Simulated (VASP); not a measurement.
The system is HgI2.

```
Hg I
1.0
     4.46039    0.00000    0.00000
     0.00000    4.46039    0.00000
     0.00000    0.00000   12.86765
Hg I
2 4
Direct
  0.00000 0.00000 0.50000
  0.50000 0.50000 0.00000
  0.50000 0.00000 0.13680
  0.50000 0.00000 0.63680
  0.00000 0.50000 0.36320
  0.00000 0.50000 0.86320
```

The cell comes from a database or a generator and needn't be the stable form of this composition.

```yaml
Program: VASP 6.6.1
Task: relaxation of cell and atoms
Functional: PBE
Dispersion: D3(BJ)
Potentials_or_basis: VASP PAW PBE potentials, release 64 (Hg, I)
Cutoff: 600 eV
k_mesh: 6 × 6 × 2
Occupations: gaussian, width 0.02 eV
Spin: no spin polarisation
```

At the start: pressure -0.4 GPa; volume 42.67 Å³/atom.

Task: How do energy, volume and symmetry change on relaxing?

Result: Over 15 steps the energy falls by 5.9 meV/atom and the volume is 40.25 Å³/atom (-5.7 %); space group P4_2/nmc (No. 137, to 0.05 Å).

The path:
| step | energy change (eV) | largest force (eV/Å) | pressure (GPa) | volume (Å³) |
| --- | --- | --- | --- | --- |
| 1 | 0.0000 | 0.0897 | -0.36 | 256.00 |
| 2 | -0.0072 | 0.1438 | -0.08 | 252.43 |
| 3 | -0.0089 | 0.1855 | 0.15 | 249.80 |
| 4 | -0.0146 | 0.1579 | 0.12 | 248.70 |
| 5 | -0.0255 | 0.0746 | 0.07 | 245.42 |
| 6 | -0.0164 | 0.1048 | -0.02 | 238.94 |
| 7 | -0.0273 | 0.0278 | 0.01 | 243.64 |
| 8 | -0.0272 | 0.0182 | 0.03 | 243.30 |
| 9 | -0.0291 | 0.0094 | -0.01 | 243.37 |
| 10 | -0.0327 | 0.0158 | -0.13 | 243.55 |
| 11 | -0.0324 | 0.0649 | -0.33 | 243.79 |
| 12 | -0.0337 | 0.0374 | -0.22 | 243.68 |
| 13 | -0.0349 | 0.0205 | -0.14 | 242.88 |
| 14 | -0.0355 | 0.0018 | -0.05 | 241.96 |
| 15 | -0.0356 | 0.0079 | -0.01 | 241.51 |

Final structure:
```cif
data_structure
_symmetry_space_group_name_H-M 'P 1'
_symmetry_Int_Tables_number 1
_cell_length_a 4.4200
_cell_length_b 4.4200
_cell_length_c 12.3619
_cell_angle_alpha 90.000
_cell_angle_beta 90.000
_cell_angle_gamma 90.000
_cell_volume 241.51
loop_
_atom_site_label
_atom_site_type_symbol
_atom_site_fract_x
_atom_site_fract_y
_atom_site_fract_z
_atom_site_occupancy
Hg1 Hg 0.00000 0.00000 0.50000 1
Hg2 Hg 0.50000 0.50000 0.00000 1
I1 I 0.50000 0.00000 0.14401 1
I2 I 0.50000 0.00000 0.64401 1
I3 I 0.00000 0.50000 0.35599 1
I4 I 0.00000 0.50000 0.85599 1
```

Timing: the PBE+D3(BJ) cell relaxation behind this (6 atoms in its input) needed 17 min (wall time) on one MPI rank of AMD EPYC 9R45 (Zen 5). The command was `mpirun -np 1 vasp_std > vasp.out`. The host was shared with other jobs.
